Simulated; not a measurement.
**LiPb**

```
Li Pb
1.0
     2.49350    1.43962    2.06267
    -2.49350    1.43962    2.06267
     0.00000   -2.87925    2.06267
Li Pb
1 1
Direct
  0.50000 0.50000 0.50000
  0.00000 0.00000 0.00000
```

Atoms are numbered in the order listed.

The cell is COD entry 1523130, as deposited and not checked against the literature; nothing was relaxed.

No spin–orbit coupling, which matters for the heavy atoms here.

All numbers are computed: DFT, PBEsol, all-electron LAPW, scalar-relativistic; DFT, PBEsol, PAW with the program's default frozen-core files, scalar-relativistic.

For LAPW: a Γ-centred 10×10×10 k mesh, Fermi–Dirac smearing of 0.03 eV, basis error target 1 meV/atom, no spin polarisation. PAW takes a cutoff of 420 eV at this cell (files made with PBE, cores remade for this functional). The runs share mesh, smearing and spin set-up. Values come from LAPW unless marked.

```yaml
Pressure_at_this_cell: -1.01 GPa
Band_gap: "none: with an odd electron count and no spin polarisation the bands can't all be full, a metal in this set-up (spin order or a larger cell could open a gap)"
Stress_xx_yy_zz_compression_positive: -0.90, -0.90, -1.23 GPa
Density_of_states_at_the_Fermi_level_0.2_eV_bin: 0.60 states/eV per cell
Löwdin_charges_with_0.07_e_of_the_cell_spilling_out_of_the_atomic_basis_so_their_sizes_and_signs_hang_on_that_basis: Li1 0.67, Pb2 -0.60 e
Bader_charges_from_the_PAW_run: Li1 +0.84, Pb2 -0.84 e
Volume_per_atom: 149.9 bohr³
```

Of two timed runs behind this (inputs of 2 atoms), the shorter took 16 s of wall time and the longer 19 s, on one thread of Arm Neoverse V2. Launch command: `dft run input.yaml --threads 1 --pin off --max-ram 3072MiB --backend cpu --events-out ev --progress --plain --runs-dir out`. The hosts were shared with other jobs. The program was a development build.
